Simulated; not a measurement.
# Notes on CaMgSi

```
Ca Si Mg
1.0
     7.48599    0.00000    0.00000
     0.00000    4.43666    0.00000
     0.00000    0.00000    8.34214
Ca Si Mg
4 4 4
Direct
  0.01955 0.25000 0.68067
  0.48045 0.75000 0.18067
  0.51955 0.25000 0.81933
  0.98045 0.75000 0.31933
  0.27059 0.25000 0.38560
  0.22941 0.75000 0.88560
  0.77059 0.25000 0.11440
  0.72941 0.75000 0.61440
  0.14414 0.25000 0.06382
  0.35586 0.75000 0.56382
  0.64414 0.25000 0.43618
  0.85586 0.75000 0.93618
```

Level: r2SCAN, no spin polarisation; 500 eV; 4×6×3 Γ-centred mesh; gaussian occupations (width 0.0487 eV); the program, fixed geometry.

Question: Are the atoms at rest?

Answer: Nearly at rest: the largest force is 0.049 eV/Å.

Question: What is the formation energy?

Answer: -0.50 eV an atom against the elements' usual phases (free molecules for gases, crystals otherwise, with no correction for O₂ or N₂), so it is bound against them; other compounds may still compete. Relaxing would lower it.

Question: What is the band gap?

Answer: The gap is 0.13 eV, indirect (the least direct gap found is 0.20 eV).

Question: Describe some of the short contacts.

Answer: Si–Mg at 2.75 Å: least valence density 0.17 e/Å³ and ELF 0.15 there, a closed-shell (ionic or weak) contact. Ca–Si at 3.10 Å: least valence density 0.14 e/Å³ and ELF 0.19 there, a closed-shell (ionic or weak) contact. Ca–Mg at 3.31 Å: least valence density 0.06 e/Å³ and ELF 0.07 there, a closed-shell (ionic or weak) contact. These are pseudo-fields; inside the PAW spheres they differ from the all-electron ones.

Question: Is the cell too large or too small?

Answer: The pressure is -0.7 GPa (compression positive), so with the atoms held at these fractions the cell would first shrink.

Question: How is the charge shared?

Answer: Bader charges in e: Ca +1.36, Mg +1.48, Si -2.84. In the mean Mg gives up most and Si takes most.

Origin: a database entry at a rescaled volume.

The run behind this (12 atoms in its input) took 2.3 min of wall time on one thread (processor not recorded). The program was a development build.
